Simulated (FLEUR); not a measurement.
# BaO (Fm-3m) in FLEUR: further runs

Runs on BaO. Level: LDA. Tasks: equation of state.

Everything below comes from runs of FLEUR MaX-R8.1 (later development tree). Logs are shortened: lines on timing, memory, paths and dates and some standing lists are left out, and cuts for length are marked.

## 1. Starting point

The structure is cubic, space group Fm-3m (No. 225). The conventional cell has a = 5.500 Å, b = 5.500 Å, c = 5.500 Å, α = 90.00°, β = 90.00°, γ = 90.00°. Ba (site symmetry m-3m) has 6 O at 2.75 Å as nearest neighbours. O (site symmetry m-3m) is surrounded by 6 Ba at 2.75 Å.

## 2. Equation of state, LDA, 19.55 Å³/atom (volume scaled by 0.94)

File inp.xml:

```xml
<?xml version="1.0" encoding="UTF-8" standalone="no"?>
<fleurInput fleurInputVersion="0.39">
   <comment>
      BaO                                                                                                 
   </comment>
   <calculationSetup>
      <cutoffs Kmax="4.1" Gmax="12.7" GmaxXC="12.7" numbands="0"/>
      <scfLoop itmax="60" minDistance="0.00001" maxIterBroyd="15" imix="Anderson" alpha="0.05" precondParam="0.0" spinf="2.0" sdNocoIR="T"/>
      <coreElectrons ctail="T" frcor="F" kcrel="0" coretail_lmax="0"/>
      <xcFunctional name="vwn" relativisticCorrections="F"/>
      <magnetism jspins="1"/>
      <soc l_soc="F" theta="0.0" phi="0.0" spav="F"/>
      <expertModes spex="0" secvar="F"/>
      <geometryOptimization l_f="F" forcealpha="1.0" forcemix="BFGS" epsdisp="0.00001" epsforce="0.00001"/>
      <ldaU l_linMix="F" mixParam="0.05" spinf="1.0"/>
   </calculationSetup>
   <cell>
      <bzIntegration valenceElectrons="26.0" mode="hist" fermiSmearingEnergy="0.00183747">
         <kPointListSelection listName="default-1"/>
         <!-- k-points included here -->
         <xi:include xmlns:xi="http://www.w3.org/2001/XInclude" href="kpts.xml"> </xi:include>
      </bzIntegration>
      <!-- symmetry operations included here -->
      <xi:include xmlns:xi="http://www.w3.org/2001/XInclude" href="sym.xml"> </xi:include>
      <bulkLattice scale="0.9795861087">
         <bravaisMatrix>
            <row-1>    0.0000000000000000     5.1967468426499996     5.1967468426499996</row-1>
            <row-2>    5.1967468426499996     0.0000000000000000     5.1967468426499996</row-2>
            <row-3>    5.1967468426499996     5.1967468426499996     0.0000000000000000</row-3>
         </bravaisMatrix>
      </bulkLattice>
   </cell>
   <atomSpecies>
      <species name="Barium (Ba)" element="Ba" atomicNumber="56">
         <mtSphere radius="2.58" gridPoints="879" logIncrement="0.015"/>
         <atomicCutoffs lmax="10" lnonsphr="10"/>
         <electronConfig flipSpins="F">
            <coreConfig>(1s1/2) (2s1/2) (2p1/2) (2p3/2) (3s1/2) (3p1/2) (3p3/2) (4s1/2) (3d3/2) (3d5/2) (4p1/2) (4p3/2)</coreConfig>
            <valenceConfig>(5s1/2) (4d3/2) (4d5/2) (5p1/2) (5p3/2) (6s1/2)</valenceConfig>
         </electronConfig>
         <energyParameters s="6" p="5" d="4" f="4"/>
         <lo type="SCLO" l="0" n="5" eDeriv="0"/>
         <lo type="HELO" l="1" n="6" eDeriv="0"/>
         <lo type="HELO" l="1" n="6" eDeriv="1"/>
         <lo type="HELO" l="2" n="5" eDeriv="0"/>
         <lo type="HELO" l="2" n="5" eDeriv="1"/>
         <lo type="SCLO" l="3" n="4" eDeriv="2"/>
      </species>
      <species name="Oxygen (O)" element="O" atomicNumber="8">
         <mtSphere radius="2.09" gridPoints="715" logIncrement="0.015"/>
         <atomicCutoffs lmax="9" lnonsphr="9"/>
         <electronConfig flipSpins="F">
            <coreConfig>(1s1/2)</coreConfig>
            <valenceConfig>(2s1/2) (2p1/2) (2p3/2)</valenceConfig>
            <stateOccupation state="(2p1/2)" spinUp="0.666667" spinDown="0.666667"/>
            <stateOccupation state="(2p3/2)" spinUp="1.333333" spinDown="1.333333"/>
         </electronConfig>
         <energyParameters s="2" p="2" d="3" f="4"/>
         <lo type="SCLO" l="0" n="2" eDeriv="2"/>
         <lo type="SCLO" l="1" n="2" eDeriv="2"/>
         <lo type="SCLO" l="2" n="3" eDeriv="2"/>
      </species>
   </atomSpecies>
   <atomGroups>
      <atomGroup species="Barium (Ba)">
         <relPos label="                   1">.0000000000 .0000000000 .0000000000</relPos>
         <force calculate="T" relaxXYZ="TTT"/>
      </atomGroup>
      <atomGroup species="Oxygen (O)">
         <relPos label="                   2">1.000/2.000 1.000/2.000 1.000/2.000</relPos>
         <force calculate="T" relaxXYZ="TTT"/>
      </atomGroup>
   </atomGroups>
   <output dos="F" band="F" slice="F">
      <checks vchk="F" cdinf="F"/>
      <bandDOS minEnergy="-.5*Htr" maxEnergy="0.5*Htr" sigma="0.015" storeEVData="T"/>
      <vacuumDOS vacdos="F" integ="F" star="F" nstars="0" locx1="0.0" locy1="0.0" locx2="0.0" locy2="0.0" nstm="0" tworkf="0.0"/>
      <unfoldingBand unfoldBand="F" supercellX="1" supercellY="1" supercellZ="1"/>
      <plotting iplot="0" polar="F">
         <plot TwoD="T" vec1="  1.0  0.0  0.0" vec2="  0.0  1.0  0.0" vec3="  0.0  0.0  1.0" zero="  0.0  0.0  0.0" file="plot"/>
      </plotting>
      <chargeDensitySlicing numkpt="0" minEigenval="0.0" maxEigenval="0.0" nnne="0" pallst="F"/>
      <specialOutput eonly="F"/>
      <moessbauerParams electricFieldGradient="T" isomerShift="T" coreHyperfine="T" valenceHyperfine="T"/>
      <magneticCircularDichroism mcd="F" energyLo="-10.0" energyUp="0.0"/>
   </output>
  <!-- We include the file relax.xml here to enable relaxations (see documentation) -->
  <xi:include xmlns:xi="http://www.w3.org/2001/XInclude" href="relax.xml"> <xi:fallback/> </xi:include>
</fleurInput>
```

Potentials or basis: all-electron, FLAPW.

Command:

```console
inpgen -f crystal.txt -profile fastHighL
# inp.xml edited to the form shown
fleur_MPI
```

What it wrote:

```text
Welcome to FLEUR        (www.flapw.de)
      MaX-Release 8.1          (www.max-centre.eu)

 ========== k-point set info ==========
 Selected k-point list: default-1
 k-point list type: mesh
 8 x 8 x 8
 Number of k points: 29

 ------------Calculation Setup---------------------------
 Number of MPI-tasks      :            1
 Number of PE/node        :            1
 Number of OMP-threads    :            1
 Most efficient MPI parallelization for:
           1          29
 Additional eigenvalue parallelization possible
 Number of basis functions:          415
 Approximate size of matrices (H+S) per k-point:         0.003 GB
 --------------------------------------------------------
 Iteration:     1   Distance:      20.74386854 me/bohr^3
 Iteration:     2   Distance:      17.02268185 me/bohr^3
 Iteration:     3   Distance:       5.81472218 me/bohr^3
 Iteration:     4   Distance:       9.55446276 me/bohr^3
 Iteration:     5   Distance:       1.53602336 me/bohr^3
 Iteration:     6   Distance:       0.69344342 me/bohr^3
 Iteration:     7   Distance:       0.24941507 me/bohr^3
 Iteration:     8   Distance:       0.10156810 me/bohr^3
 Iteration:     9   Distance:       0.01934228 me/bohr^3
 Iteration:    10   Distance:       0.01786614 me/bohr^3
 Iteration:    11   Distance:       0.00481218 me/bohr^3
 Iteration:    12   Distance:       0.00201973 me/bohr^3
 Iteration:    13   Distance:       0.00210455 me/bohr^3
 Iteration:    14   Distance:       0.00004143 me/bohr^3
 Iteration:    15   Distance:       0.00000363 me/bohr^3

 ********************************************************************
 Run finished successfully
 Stop message:
   all done
 ********************************************************************
```

out.xml (last iteration):

```text
<iteration numberForCurrentRun="   15" overallNumber="   15">
         <energyParameters units="Htr">
            <atomicEP atomType="1" spin="1" branch="6s" branchLowest="-0.41" branchHighest="3.57" value="0.2671038126"/>
            <atomicEP atomType="1" spin="1" branch="5p" branchLowest="-6.01" branchHighest="0.32" value="-0.0927701556"/>
            <atomicEP atomType="1" spin="1" branch="4d" branchLowest="-27.45" branchHighest="-2.67" value="-2.6303069827"/>
            <atomicEP atomType="1" spin="1" branch="4f" branchLowest="-9.99" branchHighest="0.81" value="0.5335354927"/>
            <loAtomicEP atomType="1" spin="1" branch="5s" branchLowest="-8.31" branchHighest="-0.41" value="-0.6359630840"/>
            <heloAtomicEP atomType="1" spin="1" branch="6p" branchLowest="2.89" branchHighest="2.89" value="2.8889156928"/>
            <heloAtomicEP atomType="1" spin="1" branch="6p" branchLowest="2.89" branchHighest="2.89" value="2.8889156928"/>
            <heloAtomicEP atomType="1" spin="1" branch="5d" branchLowest="1.12" branchHighest="1.12" value="1.1190077906"/>
            <heloAtomicEP atomType="1" spin="1" branch="5d" branchLowest="1.12" branchHighest="1.12" value="1.1190077906"/>
            <loAtomicEP atomType="1" spin="1" branch="4f" branchLowest="-9.99" branchHighest="0.81" value="0.5333560291"/>
            <atomicEP atomType="2" spin="1" branch="2s" branchLowest="-18.06" branchHighest="-0.02" value="-0.2538516945"/>
            <atomicEP atomType="2" spin="1" branch="2p" branchLowest="-9.99" branchHighest="0.56" value="0.2496199465"/>
            <atomicEP atomType="2" spin="1" branch="3d" branchLowest="-9.99" branchHighest="3.10" value="0.6510650106"/>
            <atomicEP atomType="2" spin="1" branch="4f" branchLowest="-9.99" branchHighest="5.16" value="0.8126326888"/>
            <loAtomicEP atomType="2" spin="1" branch="2s" branchLowest="-18.06" branchHighest="-0.02" value="-0.2538516945"/>
            <loAtomicEP atomType="2" spin="1" branch="2p" branchLowest="-9.99" branchHighest="0.56" value="0.2492993221"/>
            <loAtomicEP atomType="2" spin="1" branch="3d" branchLowest="-9.99" branchHighest="3.10" value="0.6510655969"/>
         </energyParameters>
         <eigenvalues>
            <eigenvaluesAt spin="1" ikpt="1" k_x="0.00000000" k_y="0.00000000" k_z="0.00000000">
                      -2.6683404895       -2.6683404895       -2.6683404895       -2.6678995238       -2.6678995238
                      -0.6443782569       -0.2462678046       -0.0657900184       -0.0657900184       -0.0657900184
                       0.2772633321        0.2772633321        0.2772633321        0.4405036242        0.4731695795
                       0.4731695795        0.4731695795        0.5662565298        0.5662565298        0.5691622058
                       0.6952066655
            </eigenvaluesAt>
            <eigenvaluesAt spin="1" ikpt="2" k_x="0.00000000" k_y="0.00000000" k_z="0.12500000">
                      -2.6683390040       -2.6683387504       -2.6683387504       -2.6678982783       -2.6678982783
                      -0.6424851093       -0.2517919676       -0.0671430362       -0.0665799627       -0.0665799627
                       0.2647862707        0.2695806501        0.2695806501        0.4600738147        0.4688800885
                       0.4837716287        0.4837716287        0.5815470263        0.5815470263        0.5993995870
                       0.6917227662
            </eigenvaluesAt>
            <eigenvaluesAt spin="1" ikpt="3" k_x="0.00000000" k_y="0.00000000" k_z="0.25000000">
                      -2.6683386095       -2.6683376347       -2.6683376347       -2.6678976550       -2.6678976550
                      -0.6377536576       -0.2651176445       -0.0702157689       -0.0684370568       -0.0684370568
                       0.2412758565        0.2531484756        0.2531484756        0.4580273401        0.5130635206
                       0.5130635206        0.5253591156        0.6169224426        0.6169224426        0.6482058070
[... 18 lines left out ...]
            <spinDependentCharge spin="1" total="26.0000000" interstitial="2.4241466" mtSpheres="23.5758534"/>
            <totalCharge value="26.0000000000"/>
         </valenceDensity>
         <coreStates atomType="     1" atomicNumber=" 56" spin="1" kinEnergy="   8413.0362800428" eigValSum="  -4969.2673931415" lostElectrons=" 0.000026">
            <state n="1" l="0" j="0.5" energy="-1366.1167283347" weight="1.0000000000"/>
            <state n="2" l="0" j="0.5" energy="-215.3672016809" weight="1.0000000000"/>
            <state n="2" l="1" j="0.5" energy="-202.9269714677" weight="1.0000000000"/>
            <state n="2" l="1" j="1.5" energy="-188.9161140385" weight="2.0000000000"/>
            <state n="3" l="0" j="0.5" energy="-44.9540693757" weight="1.0000000000"/>
            <state n="3" l="1" j="0.5" energy="-39.7230778892" weight="1.0000000000"/>
            <state n="3" l="1" j="1.5" energy="-37.0161461501" weight="2.0000000000"/>
            <state n="4" l="0" j="0.5" energy="-8.3077750817" weight="1.0000000000"/>
            <state n="3" l="2" j="1.5" energy="-27.8051700437" weight="2.0000000000"/>
            <state n="3" l="2" j="2.5" energy="-27.2274397880" weight="3.0000000000"/>
            <state n="4" l="1" j="0.5" energy="-6.4060643977" weight="1.0000000000"/>
            <state n="4" l="1" j="1.5" energy="-5.8373142573" weight="2.0000000000"/>
         </coreStates>
         <coreStates atomType="     2" atomicNumber="  8" spin="1" kinEnergy="     57.6544338060" eigValSum="    -36.1119688473" lostElectrons=" 0.000000">
            <state n="1" l="0" j="0.5" energy="-18.0559844237" weight="1.0000000000"/>
         </coreStates>
         <allElectronCharges>
            <spinDependentCharge spin="1" total="64.0000000" interstitial="2.4241724" mtSpheres="61.5758276"/>
            <totalCharge value="63.9999999965"/>
         </allElectronCharges>
         <moessbauerParams unitsHFF="kG" unitsIS="e/bohr^3" unitsEFG="Htr/bohr^2">
            <coreIsomerShift atomType="1" isTotal="328759.60058">
               <shell n="1" l="0" isomerShift="283788.97957"/>
               <shell n="2" l="0" isomerShift="34867.97365"/>
               <shell n="2" l="1" isomerShift="1090.40018"/>
               <shell n="3" l="0" isomerShift="7101.20109"/>
               <shell n="3" l="1" isomerShift="242.80858"/>
               <shell n="4" l="0" isomerShift="1615.57792"/>
               <shell n="3" l="2" isomerShift="0.00006"/>
               <shell n="4" l="1" isomerShift="52.65954"/>
            </coreIsomerShift>
            <coreIsomerShift atomType="2" isTotal="300.53158">
               <shell n="1" l="0" isomerShift="300.53158"/>
            </coreIsomerShift>
            <isomerShift atomType="1" nucleusRadius="0.0001219" averageDensity="329040.65627"/>
            <isomerShift atomType="2" nucleusRadius="0.0000595" averageDensity="315.70747"/>
            <electricFieldGradient atomType="1" VXX="0.00000" VYY="0.00000" VZZ="0.00000" asymParam="0.00000">
            </electricFieldGradient>
            <electricFieldGradient atomType="2" VXX="0.00000" VYY="0.00000" VZZ="0.00000" asymParam="0.00000">
            </electricFieldGradient>
         </moessbauerParams>
         <totalEnergy                                    value="    -8208.0807185083" units="Htr">
            <sumOfEigenvalues                            value="    -5032.8192719301">
               <coreElectrons value="-5005.3793619889"/>
               <valenceElectrons value="-27.4399099413"/>
            </sumOfEigenvalues>
            <densityCoulombPotentialIntegral value="-13521.6191528090"/>
            <densityEffectivePotentialIntegral value="-13787.2081947053"/>
            <chargeDenXCDenIntegral value="-200.2701612130"/>
            <FockExchangeEnergyValence value="0.0000000000"/>
            <FockExchangeEnergyCore value="0.0000000000"/>
            <atomTypeDependentContributions atomType="1">
               <electronNucleiInteractionDifferentMTs value="9874.4860083031"/>
               <MadelungTerm value="-35.4206719302"/>
            </atomTypeDependentContributions>
            <atomTypeDependentContributions atomType="2">
               <electronNucleiInteractionDifferentMTs value="90.1680260803"/>
               <MadelungTerm value="-1.3151973523"/>
            </atomTypeDependentContributions>
            <tkbTimesEntropy value="0.0000000000"/>
            <freeEnergy value="-8208.0807185083"/>
            <extrapolationTo0K value="-8208.0807185083"/>
         </totalEnergy>
         <densityConvergence units="me/bohr^3">
            <chargeDensity spin="1" distance="0.0000036258"/>
         </densityConvergence>
      </iteration>
```

It took 29 s on 1 thread of Intel Xeon Platinum 8259CL at 2.50GHz (Skylake/Cascade Lake), shared host; peak memory 0.06 GiB.

What came out:

```
Free energy                                           : -223353.2548 eV
Band gap on the k mesh                                : 1.57 eV, direct
Valence electrons inside the program's atomic spheres : Ba 17.33; O 6.25 (radii Ba 2.58, O 2.09 bohr)
```

Caveat: spin-orbit coupling is left out, which moves the levels of the heavy elements.

## 3. Equation of state, LDA, 19.97 Å³/atom (volume scaled by 0.96)

inp.xml: that of step 2 with these lines changed.

```diff
@@ -24,3 +24,3 @@
       <xi:include xmlns:xi="http://www.w3.org/2001/XInclude" href="sym.xml"> </xi:include>
-      <bulkLattice scale="0.9795861087">
+      <bulkLattice scale="0.9864848297">
          <bravaisMatrix>
```

Potentials or basis: all-electron, FLAPW.

Command:

```console
inpgen -f crystal.txt -profile fastHighL
# inp.xml edited to the form shown
fleur_MPI
```

It took 30 s on 1 thread of Intel Xeon Platinum 8259CL at 2.50GHz (Skylake/Cascade Lake), shared host; peak memory 0.06 GiB.

The run converged. Its results:

```yaml
Free_energy: -223353.2617 eV
Band_gap_on_the_k_mesh: 1.67 eV, direct
Valence_electrons_inside_the_program's_atomic_spheres: Ba 17.31; O 6.23 (radii Ba 2.58, O 2.09 bohr)
```

Caveat: spin-orbit coupling is left out, which moves the levels of the heavy elements.

## 4. Equation of state, LDA, 20.80 Å³/atom

inp.xml: that of step 3 with these lines changed.

```diff
@@ -24,3 +24,3 @@
       <xi:include xmlns:xi="http://www.w3.org/2001/XInclude" href="sym.xml"> </xi:include>
-      <bulkLattice scale="0.9864848297">
+      <bulkLattice scale="1.0000000000">
          <bravaisMatrix>
```

Command:

```console
inpgen -f crystal.txt -profile fastHighL
# inp.xml edited to the form shown
fleur_MPI
```

Wall time 30 s (1 thread of Intel Xeon Platinum 8259CL at 2.50GHz (Skylake/Cascade Lake), shared host); peak memory 0.06 GiB.

The run converged. Its results:

```
Free energy                                           : -223353.2480 eV
Band gap on the k mesh                                : 1.83 eV, direct
Valence electrons inside the program's atomic spheres : Ba 17.29; O 6.20 (radii Ba 2.58, O 2.09 bohr)
```

Caveat: spin-orbit coupling is left out, which moves the levels of the heavy elements.

## 5. Equation of state, LDA, 21.63 Å³/atom (volume scaled by 1.04)

inp.xml: that of step 4 with these lines changed.

```diff
@@ -24,3 +24,3 @@
       <xi:include xmlns:xi="http://www.w3.org/2001/XInclude" href="sym.xml"> </xi:include>
-      <bulkLattice scale="1.0000000000">
+      <bulkLattice scale="1.0131594038">
          <bravaisMatrix>
```

Command:

```console
inpgen -f crystal.txt -profile fastHighL
# inp.xml edited to the form shown
fleur_MPI
```

It took 36 s on 1 thread of Intel Xeon Platinum 8259CL at 2.50GHz (Skylake/Cascade Lake), shared host; peak memory 0.06 GiB.

The run converged. Its results:

```
Free energy                                           : -223353.2041 eV
Band gap on the k mesh                                : 1.97 eV, direct
Valence electrons inside the program's atomic spheres : Ba 17.27; O 6.18 (radii Ba 2.58, O 2.09 bohr)
```

Caveat: spin-orbit coupling is left out, which moves the levels of the heavy elements.

## 6. Equation of state, LDA, 22.04 Å³/atom (volume scaled by 1.06)

inp.xml: that of step 5 with these lines changed.

```diff
@@ -24,3 +24,3 @@
       <xi:include xmlns:xi="http://www.w3.org/2001/XInclude" href="sym.xml"> </xi:include>
-      <bulkLattice scale="1.0131594038">
+      <bulkLattice scale="1.0196128224">
          <bravaisMatrix>
```

Potentials or basis: all-electron, FLAPW.

Command:

```console
inpgen -f crystal.txt -profile fastHighL
# inp.xml edited to the form shown
fleur_MPI
```

Run time: 37 s. Hardware: 1 thread of Intel Xeon Platinum 8259CL at 2.50GHz (Skylake/Cascade Lake), shared host; peak memory 0.06 GiB.

The run converged. Its results:

```
Free energy                                           : -223353.1728 eV
Band gap on the k mesh                                : 2.03 eV, direct
Valence electrons inside the program's atomic spheres : Ba 17.26; O 6.17 (radii Ba 2.58, O 2.09 bohr)
```

Caveat: spin-orbit coupling is left out, which moves the levels of the heavy elements.

## 7. Equation of state, LDA

This step only gathers the single runs of the series.

Results:

```
Equilibrium volume                      : 20.05 Å³/atom
Bulk modulus                            : 86 GPa
Pressure derivative of the bulk modulus : 4.7 (rough: it moves with the points fitted)
```

Energy against volume, from the lowest point:
```csv
volume (Å³/atom),energy (meV/atom)
19.549,3.45
19.965,0.00
20.797,6.84
21.629,28.80
22.045,44.42
```

The run has no spin-orbit coupling, so splittings on Ba are missing. LDA usually gives volumes a few per cent too small.
